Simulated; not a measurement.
Relaxed bulk AlGaN₂:

```cif
data_structure
_symmetry_space_group_name_H-M 'P 1'
_symmetry_Int_Tables_number 1
_cell_length_a 3.1426
_cell_length_b 3.1426
_cell_length_c 4.4232
_cell_angle_alpha 90.000
_cell_angle_beta 90.000
_cell_angle_gamma 90.000
_cell_volume 43.68
loop_
_atom_site_label
_atom_site_type_symbol
_atom_site_fract_x
_atom_site_fract_y
_atom_site_fract_z
_atom_site_occupancy
Al1 Al 0.50000 0.50000 0.50000 1
Ga1 Ga 0.00000 0.00000 0.00000 1
N1 N 0.50000 0.00000 0.73964 1
N2 N 0.00000 0.50000 0.26036 1
```

Miller indices refer to the conventional cell of P-4m2 (No. 115), a = 3.143 Å, b = 3.143 Å, c = 4.423 Å, α = 90.00°, β = 90.00°, γ = 90.00°. The bulk's gap is 2.78 eV.

Consider the (100) slab of 8 planes, 11.0 Å thick with 15 Å of vacuum as cut; outer planes GaN (top) and AlN (bottom), all atoms relaxed.

The calculation used DFT PBEsol, scalar-relativistic, plane waves, PAW. Plane waves to 420 eV, a k mesh through Γ of 8×6×1 on the computed 16-atom cell and Gaussian smearing (0.05 eV); no spin polarisation. The cell repeats along c with a dipole correction in the vacuum.

Q: Estimate the surface energy (mean of both faces).

A: 2.19 J/m².

Q: Predict the gap of the slab on the mesh.

A: 2.16 eV.

Q: Give the bulk valence band top under the vacuum level.

A: 6.27 eV (top), 5.97 eV (bottom).

Q: Give the bulk conduction band bottom under the vacuum level.

A: 3.49 eV (top), 3.20 eV (bottom).

Q: Give the dipole of the slab along +c, per cell.

A: -0.02 e·Å.

Q: The top two planes lie 1.571 Å apart in the bulk. How does relaxation change this?

A: The spacing becomes 1.439 Å (-8.4 %), and the top plane rumples by 0.195 Å.

Wall times, where recorded: PBEsol cell relaxation (4 atoms), 18 s on one thread; PBEsol single point (2 runs, 4 to 16 atoms), 3.3 to 64 s each on 1 to 2 threads; PBEsol relaxation (16 atoms), 5 min on 2 threads. They ran on various AMD EPYC and Intel Xeon processors. Launch command of the longest: `dft run input.yaml --threads 2 --pin off --max-ram 5120MiB --backend cpu --events-out ev --progress --plain --runs-dir out`. Each time covers all that its run computed. The hosts were shared with other jobs. The program was a development build.
